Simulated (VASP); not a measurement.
# Al (P-1) in VASP: reference runs

Reference runs on Al: the cell as given.

Program: VASP 6.6.1. These are calculated values, not measurements. Logs are shortened: lines on timing, memory, paths and dates and some standing lists are left out, and cuts for length are marked.

### 1 The cell of the first run

The typed cell holds 2 atoms: a = 3.182 Å, b = 3.182 Å, c = 3.182 Å, α = 90.00°, β = 90.00°, γ = 90.00°.

This isn't the form of Al at room conditions, which is fcc.

### 2 Single point, PBE (a zone-boundary wave of random shape, sigma 0.4 Å)

Input file INCAR:

```
SYSTEM = Al
  PREC = Accurate
  ENCUT = 520
  EDIFF = 1E-7
  ISMEAR = -1
  SIGMA = 0.05
  LREAL = .FALSE.
  LASPH = .TRUE.
  NELM = 100
  ALGO = Normal
  ISIF = 2
  LWAVE = .FALSE.
  LCHARG = .FALSE.
  GGA = PE
  NBANDS = 10
```

Input file KPOINTS:

```
regular mesh
0
G
  8 8 8
  0 0 0
```

Input file POSCAR:

```
Al
1.0
    0.0000000000     -3.1824373800      0.0000000000
   -3.1824373800      0.0000000000      0.0000000000
    0.0000000000      0.0000000000     -3.1824373800
Al
2
Direct
    0.6754911700      0.5651724500      0.5358184800
    0.8245088300      0.9348275500      0.9641815200
```

Potentials or basis: VASP PAW PBE potentials, release 64 (Al).

The run is started by

```console
$ cat potpaw_PBE.64/Al/POTCAR > POTCAR
$ mpirun -np 1 vasp_std > vasp.out
```

OUTCAR:

```text
SYSTEM = Al
   PREC = Accurate
   ENCUT = 520
   EDIFF = 1E-7
   ISMEAR = -1
   LREAL = .FALSE.
   LASPH = .TRUE.
   NELM = 100
   ISIF = 2
   GGA = PE

 ion  position               nearest neighbor table
   1  0.675  0.565  0.536-   2 1.86   2 2.22   2 2.47   2 2.75   2 3.25
   2  0.825  0.935  0.964-   1 1.86   1 2.22   1 2.47   1 2.75   1 3.25

  LATTYP: Found a simple cubic cell.
 ALAT       =     3.1824373800

  Lattice vectors:

 A1 = (   0.0000000000,  -3.1824373800,   0.0000000000)
 A2 = (  -3.1824373800,   0.0000000000,   0.0000000000)
 A3 = (   0.0000000000,   0.0000000000,  -3.1824373800)

Analysis of symmetry for initial positions (statically):
=====================================================================
 Subroutine PRICEL returns:
 Original cell was already a primitive cell.

 Routine SETGRP: Setting up the symmetry group for a
 simple cubic supercell.

 Subroutine GETGRP returns: Found  2 space group operations
 (whereof  1 operations were pure point group operations)
 out of a pool of 48 trial point group operations.

The static configuration has the point symmetry C_1 .
 The point group associated with its full space group is S_2 .

Analysis of symmetry for dynamics (positions and initial velocities):
=====================================================================
 Subroutine PRICEL returns:
 Original cell was already a primitive cell.

 Routine SETGRP: Setting up the symmetry group for a
 simple cubic supercell.

 Subroutine GETGRP returns: Found  2 space group operations
 (whereof  1 operations were pure point group operations)
 out of a pool of 48 trial point group operations.

The dynamic configuration has the point symmetry C_1 .
 The point group associated with its full space group is S_2 .

 Subroutine INISYM returns: Found  2 space group operations
 (whereof  1 operations are pure point group operations),
 and found     1 'primitive' translations

----------------------------------------------------------------------------------------

                                     Primitive cell

  volume of cell :      32.2314

  direct lattice vectors                    reciprocal lattice vectors
     0.000000000 -3.182437380  0.000000000     0.000000000 -0.314224565  0.000000000
    -3.182437380  0.000000000  0.000000000    -0.314224565  0.000000000  0.000000000
     0.000000000  0.000000000 -3.182437380     0.000000000  0.000000000 -0.314224565

  length of vectors
     3.182437380  3.182437380  3.182437380     0.314224565  0.314224565  0.314224565

  position of ions in fractional coordinates (direct lattice)
     0.675491170  0.565172450  0.535818480
     0.824508830  0.934827550  0.964181520

  ion indices of the primitive-cell ions
   primitive index   ion index
                 1           1
                 2           2

----------------------------------------------------------------------------------------

 KPOINTS: regular mesh

Automatic generation of k-mesh.
 Grid dimensions read from file:
 generate k-points for:    8    8    8

 Generating k-lattice:

  Cartesian coordinates                     Fractional coordinates (reciprocal lattice)
     0.000000000 -0.039278071  0.000000000     0.125000000  0.000000000  0.000000000
    -0.039278071  0.000000000  0.000000000     0.000000000  0.125000000  0.000000000
     0.000000000  0.000000000 -0.039278071     0.000000000  0.000000000  0.125000000

  Length of vectors
     0.039278071  0.039278071  0.039278071

  Shift w.r.t. Gamma in fractional coordinates (k-lattice)
     0.000000000  0.000000000  0.000000000

 Subroutine IBZKPT returns following result:
 ===========================================

 Found    260 irreducible k-points:

 Following reciprocal coordinates:
            Coordinates               Weight
  0.000000  0.000000  0.000000      1.000000
  0.125000  0.000000  0.000000      2.000000
  0.000000  0.125000  0.000000      2.000000
  0.000000  0.000000  0.125000      2.000000
  0.250000  0.000000  0.000000      2.000000
  0.000000  0.250000  0.000000      2.000000
[... 16 lines left out ...]
 -0.125000  0.250000  0.000000      2.000000
 -0.250000  0.000000  0.125000      2.000000
 [... further k-points ...]
   k-points           NKPTS =    260   k-points in BZ     NKDIM =    260   number of bands    NBANDS=     10
   number of dos      NEDOS =    301   number of ions     NIONS =      2
   total plane-waves  NPLWV =  13824
   dimension x,y,z NGX =    24 NGY =   24 NGZ =   24
   dimension x,y,z NGXF=    48 NGYF=   48 NGZF=   48
   ions per type =               2
   NGX,Y,Z   is equivalent  to a cutoff of  12.54, 12.54, 12.54 a.u.
   NGXF,Y,Z  is equivalent  to a cutoff of  25.07, 25.07, 25.07 a.u.
 SYSTEM =  Al
   PREC   = accura    normal or accurate (medium, high low for compatibility)
   ISTART =      0    job   : 0-new  1-cont  2-samecut
   ICHARG =      2    charge: 1-file 2-atom 10-const
   ISPIN  =      1    spin polarized calculation?
   LNONCOLLINEAR =      F non collinear calculations
   LSORBIT =      F    spin-orbit coupling
   LASPH  =      T    aspherical Exc in radial PAW
   ENCUT  =  520.0 eV  38.22 Ry    6.18 a.u.   5.92  5.92  5.92*2*pi/ulx,y,z
   NELM   =    100;   NELMIN=  2; NELMDL= -5     # of ELM steps
   EDIFF  = 0.1E-06   stopping-criterion for ELM
   LREAL  =      F    real-space projection
   EDIFFG = 0.1E-05   stopping-criterion for IOM
   NSW    =      0    number of steps for IOM
   IBRION =     -1    ionic relax: 0-MD 1-quasi-New 2-CG
   NFREE  =      0    steps in history (QN), initial steepest desc. (CG)
   ISIF   =      2    stress and relaxation
   ISYM   =      2    0-nonsym 1-usesym 2-fastsym
   POTIM  = 0.5000    time-step for ionic-motion
   TEBEG  =    0.0;   TEEND  =   0.0 temperature during run
   PSTRESS=    0.0 pullay stress
   NELECT =       6.0000    total number of electrons
   NUPDOWN=      -1.0000    fix difference up-down
   EMIN   =  10.00;   EMAX   =-10.00  energy-range for DOS
   EFERMI =   0.00;   METHOD = LEGACY
   ISMEAR =    -1;   SIGMA  =   0.05  broadening in eV -4-tet -1-fermi 0-gaus
   EFERMI_NEDOS =   21; number of points for ismear=-14 and -15
   IALGO  =     38    algorithm
   IMIX   =      4    mixing-type and parameters
     AMIX     =   0.40;   BMIX     =  1.00
     AMIX_MAG =   1.60;   BMIX_MAG =  1.00
  volume/ion in A,a.u.               =      16.12       108.75
  Fermi-wavevector in a.u.,A,eV,Ry     =   0.934757  1.766435 11.888371  0.873771
  Thomas-Fermi vector in A             =   2.061595
   LORBIT       =      0    0 simple, 1 ext, 2 COOP (PROOUT), +10 PAW based schemes
   GGA     = PE    functional components
   LHFCALC =     F    Hartree Fock is set to
   AEXX    =    0.0000 exact exchange contribution
   IVDW    =     0    specifies the selected vdW correction
   LEPSILON=     F    determine dielectric tensor
   LRPA    =     F    only Hartree local field effects (RPA)
 non-spin polarized calculation
  energy-cutoff  :      520.00
  volume of cell :       32.23
 maximum number of plane-waves:       912
   NGX = 11   NGY = 11   NGZ = 11

 number of electron       6.0000000 magnetization

 Free energy of the ion-electron system (eV)
  ---------------------------------------------------
  ext. energy  EPLUGINS =         0.00000000
  ---------------------------------------------------
  free energy    TOTEN  =        -2.78183445 eV

  energy without entropy =       -2.77247805  energy(sigma->0) =       -2.77715625

 E-fermi :   7.8931     XC(G=0): -10.0960

 val. band max:        7.8825791203   @ k =  -0.3750   0.3750   0.2500
 cond. band min:       7.8940192669   @ k =   0.2500   0.3750   0.2500
 fundamental gap:      0.0114401466
 Fermi energy:         7.8930772235

 k-point     1 :       0.0000    0.0000    0.0000
  band No.  band energies     occupation
      1      -3.4134      2.00000
      2       9.2447      0.00000
      3       9.6858      0.00000
      4       9.8848      0.00000
      5      10.0713      0.00000
      6      11.3780      0.00000
      7      12.9689      0.00000
      8      20.1462      0.00000
      9      21.5612      0.00000
     10      22.2977      0.00000

 k-point     2 :       0.1250    0.0000    0.0000
  band No.  band energies     occupation
      1      -3.2095      2.00000
      2       7.6457      1.98589
      3       9.4031      0.00000
      4       9.8541      0.00000
      5      10.0392      0.00000
      6      12.9628      0.00000
      7      14.3060      0.00000
      8      19.6597      0.00000
      9      20.4662      0.00000
     10      20.5965      0.00000

 k-point     3 :       0.0000    0.1250    0.0000
  band No.  band energies     occupation
      1      -3.1905      2.00000
      2       7.1048      2.00000
      3       9.4158      0.00000
      4      10.2415      0.00000
      5      11.5124      0.00000
      6      11.5997      0.00000
      7      14.3106      0.00000
      8      18.6583      0.00000
      9      20.1714      0.00000
     10      21.7956      0.00000

 k-point     4 :       0.0000    0.0000    0.1250
  band No.  band energies     occupation
      1      -3.1876      2.00000
      2       6.9627      2.00000
      3       9.8688      0.00000
      4      10.2611      0.00000
      5      11.2251      0.00000
      6      11.5632      0.00000
      7      14.2636      0.00000
      8      18.9129      0.00000
      9      19.8373      0.00000
     10      22.0276      0.00000
[... 222 lines left out ...]
 k-point    22 :       0.1250    0.0000    0.2500
  band No.  band energies     occupation
      1      -2.3125      2.00000
      2       4.5866      2.00000
      3       8.4929      0.00001
      4      10.5675      0.00000
      5      11.9867      0.00000
      6      14.6957      0.00000
      7      15.4107      0.00000
      8      16.4160      0.00000
      9      18.2869      0.00000
     10      20.2974      0.00000

 k-point    23 :      -0.1250    0.2500    0.0000
  band No.  band energies     occupation
      1      -2.3262      2.00000
      2       4.6911      2.00000
      3       8.4155      0.00006
      4      10.0699      0.00000
      5      12.3853      0.00000
      6      14.7171      0.00000
      7      15.7478      0.00000
      8      16.4682      0.00000
      9      17.7898      0.00000
     10      20.5600      0.00000

 k-point    24 :      -0.2500    0.0000    0.1250
  band No.  band energies     occupation
      1      -2.3938      2.00000
      2       5.2487      2.00000
      3       7.6238      1.99087
      4      10.4840      0.00000
      5      11.7665      0.00000
      6      14.5552      0.00000
      7      15.8744      0.00000
      8      17.9490      0.00000
      9      18.3536      0.00000
     10      19.2942      0.00000

 [... further k-points ...]

------------------------ aborting loop because EDIFF is reached ----------------------------------------

  FORCE on cell =-STRESS in cart. coord.  units (eV):
  Direction    XX          YY          ZZ          XY          YZ          ZX
  --------------------------------------------------------------------------------------
  -------------------------------------------------------------------------------------
  Total       12.7919882     -0.0615496     17.8958831      4.4998807      3.3902056      6.2552211
  in kB      635.8710213     -3.0595387    889.5781682    223.6824884    168.5221592    310.9378877
  external PRESSURE =     507.4632169 kB  Pullay stress =       0.0000000 kB

 VOLUME and BASIS-vectors are now :
 -----------------------------------------------------------------------------
  energy-cutoff  :      520.00
  volume of cell :       32.23
      direct lattice vectors                 reciprocal lattice vectors
     0.000000000 -3.182437380  0.000000000     0.000000000 -0.314224565  0.000000000
    -3.182437380  0.000000000  0.000000000    -0.314224565  0.000000000  0.000000000
     0.000000000  0.000000000 -3.182437380     0.000000000  0.000000000 -0.314224565

 POSITION                                       TOTAL-FORCE (eV/Angst)
 -----------------------------------------------------------------------------------
     -1.79863     -2.14971     -1.70521         8.687033      4.751280      6.656372
     -2.97503     -2.62395     -3.06845        -8.687033     -4.751280     -6.656372
 -----------------------------------------------------------------------------------
    total drift:                                0.000000      0.000000     -0.000000

  FREE ENERGIE OF THE ION-ELECTRON SYSTEM (eV)
  ---------------------------------------------------
  free  energy   TOTEN  =        -2.7818344470 eV

  energy  without entropy=       -2.7724780493  energy(sigma->0) =       -2.77715625
```

It took 31 s on 1 thread of Intel Xeon Platinum 8488C (Sapphire Rapids), shared host; peak memory 0.18 GiB.

Results:

```
Free energy            : -2.7818 eV
Pressure               : 50.7 GPa
Largest force          : 11.931 eV/Å
Band gap on the k mesh : none (metal or under the smearing width)
```

Forces in eV/Å, atoms in the order of the input:
```
Al   8.687  4.751  6.656
Al  -8.687 -4.751 -6.656
```

Stress tensor (GPa, compression positive):
```
63.59 22.37 31.09
22.37 -0.31 16.85
31.09 16.85 88.96
```

Levels at points of the mesh, in eV from the Fermi level:
```csv
k point,band 1,band 2,band 3,band 4,band 5,band 6,band 7,band 8
"(0.00, 0.00, 0.00)",-11.31,1.35,1.79,1.99,2.18,3.48,5.08,12.25
"(0.50, 0.00, 0.00)",-9.05,-5.95,2.86,3.34,3.38,7.09,7.51,7.67
"(0.00, 0.50, 0.00)",-8.34,-7.06,3.29,4.37,5.21,5.52,6.16,6.68
"(0.00, 0.00, 0.50)",-8.09,-7.38,4.10,4.69,5.15,5.35,6.06,6.15
"(0.50, 0.50, 0.00)",-6.11,-4.98,-3.23,-1.55,4.60,7.21,9.19,9.74
"(0.00, 0.50, 0.50)",-5.31,-4.82,-3.67,-3.00,7.12,8.15,8.90,9.63
"(0.50, 0.00, 0.50)",-5.88,-5.27,-2.93,-1.97,5.55,6.96,8.95,9.82
"(0.50, 0.50, 0.50)",-3.36,-3.13,-1.31,-0.60,-0.09,0.78,1.68,2.52
```

Caveat: the pressure on the cell as given is tens of GPa; forces of over 1 eV/Å show positions far from the minimum, so gaps and moduli don't describe the material at rest.
